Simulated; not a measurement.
# AgNO2: a single-point run

Aim: a sound single-point run of AgNO2. The structure is shown as the input types it.

Program: an electronic-structure code. Level of theory: DFT, r2SCAN, PAW with the program's default frozen-core files, scalar-relativistic (as first typed). These are calculated values, not measurements.

1 further run of the same task is left out (it didn't finish).

## Step 1: The starting structure

The structure is triclinic, space group P1 (No. 1). Conventional cell: a = 3.528 Å, b = 4.398 Å, c = 4.398 Å, α = 72.17°, β = 66.36°, γ = 66.36°. Ag (site symmetry 1) has 1 N at 2.30 Å and 2 O at 2.32 to 2.44 Å as nearest neighbours. N (site symmetry 1) is surrounded by 1 O at 0.30 Å. O (site symmetry 1) is surrounded by 1 N at 0.30 Å. Around O (site symmetry 1) lie 1 N at 1.25 Å and 1 O at 1.28 Å.

As a file:

```cif
data_structure
_symmetry_space_group_name_H-M 'P 1'
_symmetry_Int_Tables_number 1
_cell_length_a 4.3984
_cell_length_b 4.3984
_cell_length_c 4.3984
_cell_angle_alpha 132.712
_cell_angle_beta 90.886
_cell_angle_gamma 107.833
_cell_volume 56.41
loop_
_atom_site_label
_atom_site_type_symbol
_atom_site_fract_x
_atom_site_fract_y
_atom_site_fract_z
_atom_site_occupancy
Ag1 Ag 0.00000 0.00000 0.00000 1
N1 N 0.44460 0.44460 0.00000 1
O1 O 0.44460 0.52963 0.08503 1
O2 O 0.40460 0.57470 0.82990 1
```

## Step 2: The run

input.yaml reads:

```yaml
crystal:
  lattice:
    - [-1.764, 3.086, 2.5905]
    - [1.764, -3.086, 2.5905]
    - [1.764, 3.086, -2.5905]
  atoms:
    - { symbol: Ag, position: [0.0, 0.0, 0.0] }
    - { symbol: "N", position: [0.4446, 0.4446, 0.0] }
    - { symbol: O, position: [0.4446, 0.52963401, 0.08503401] }
    - { symbol: O, position: [0.4046, 0.5747, 0.8299] }
kpoints:
  mp_grid: { grid: [10, 10, 10] }
  band_path:
    path:
      - [0.0, 0.0, 0.0]
      - [0.5, -0.5, 0.5]
      - [0.3316855668, -0.3316855668, 0.6683144332]
      - [-0.3316855668, 0.3316855668, 0.3316855668]
      - [0.0, 0.0, 0.0]
      - [0.4261632681, 0.4261632681, -0.4261632681]
      - [0.5738367319, -0.4261632681, 0.4261632681]
      - [0.5, -0.5, 0.5]
      - [0.0, 0.0, 0.0]
    npoints: 14
scf:
  occupations: { method: fermi_dirac, width: 0.02 }
  max_iter: 80
hamiltonian:
  xc: r2scan
  pseudopotentials: { kind: paw }
output:
  forces: true
  stress: true
  eigenvalues: true
  efg: { contact_densities: true }
  populations: true
```

On the command line:

```console
dft run input.yaml --threads 1 --pin off --max-ram 3072MiB --backend cpu --events-out ev --progress --plain --runs-dir out
```

**Question.** How will this run end, and is anything wrong with its input?

The program finished normally, with warnings (gradients without spin orbit). It gives a pressure of 1333 GPa and a largest force of 4426.7 eV/Å, which is large; a structure far from rest gives such values too, whatever the setting.

One atom was placed almost on another. The shortest distance in the input is 0.30 Å, between atoms 2 (N) and 3 (O).

Fix: mend the coordinates.

Of two timed runs behind this (inputs of 4 atoms), the shorter needed 5.7 min of wall time and the longer 15 min, on one thread of AMD EPYC 7R13 (Zen 3). The hosts were shared, so the times are rough. The program was a development build.
